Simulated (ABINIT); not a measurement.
The system is SrGeO3.

```
Sr Ge O
1.0
     3.85681    0.00000    0.00000
     0.00000    3.85681    0.00000
     0.00000    0.00000    3.85681
Sr Ge O
1 1 3
Direct
  0.00000 0.00000 0.00000
  0.50000 0.50000 0.50000
  0.00000 0.50000 0.50000
  0.50000 0.00000 0.50000
  0.50000 0.50000 0.00000
```

The cell comes from a database or a generator and needn't be the stable form of this composition.

| Property | Result |
| --- | --- |
| Program | ABINIT 10.8.3 (patched build) |
| Task | single point |
| Functional | PBE |
| Potentials or basis | JTH PAW PBE v2.0 |
| Cutoff | 626 eV |
| k mesh | 7 × 7 × 7 |
| Occupations | fermi-dirac, width 0.05 eV |
| Spin | no spin polarisation |

On this cell: pressure -0.3 GPa; largest force zero by symmetry; band gap on the k mesh none (metal or under the smearing width).

The same run follows on a disturbed copy (atoms moved at random, drawn with an rms of 0.05 Å):

```
Sr Ge O
1.0
     3.85681    0.00000    0.00000
     0.00000    3.85681    0.00000
     0.00000    0.00000    3.85681
Sr Ge O
1 1 3
Direct
  0.99800 0.00813 0.00210
  0.49735 0.50428 0.48956
  0.00107 0.48431 0.49943
  0.49954 0.98210 0.50072
  0.50891 0.50216 0.00979
```

Task: What does the disturbed cell give?

Result: The energy (extrapolated to zero smearing) moves by +15.5 meV/atom; pressure 1.2 GPa; largest force 1.075 eV/Å; band gap on the k mesh none (metal or under the smearing width).

Forces on the atoms (eV/Å):
```
Sr   0.020 -0.175 -0.131
Ge   0.098 -0.594  0.717
O   -0.002 -0.020  0.158
O    0.005  1.064  0.153
O   -0.121 -0.275 -0.897
```

Stress tensor (GPa, compression positive):
```
-0.19 -0.03  0.01
-0.03  1.99  0.36
 0.01  0.36  1.73
```

Caveats: the atomic spheres overlap.

Of two timed runs behind this (PBE single point; inputs of 5 atoms), the shorter needed 38 s of wall time and the longer 6.8 min, on one thread of Intel Xeon Platinum 8488C (Sapphire Rapids). Launch command: `abinit run.abi > log 2>&1`. The hosts were shared with other jobs.
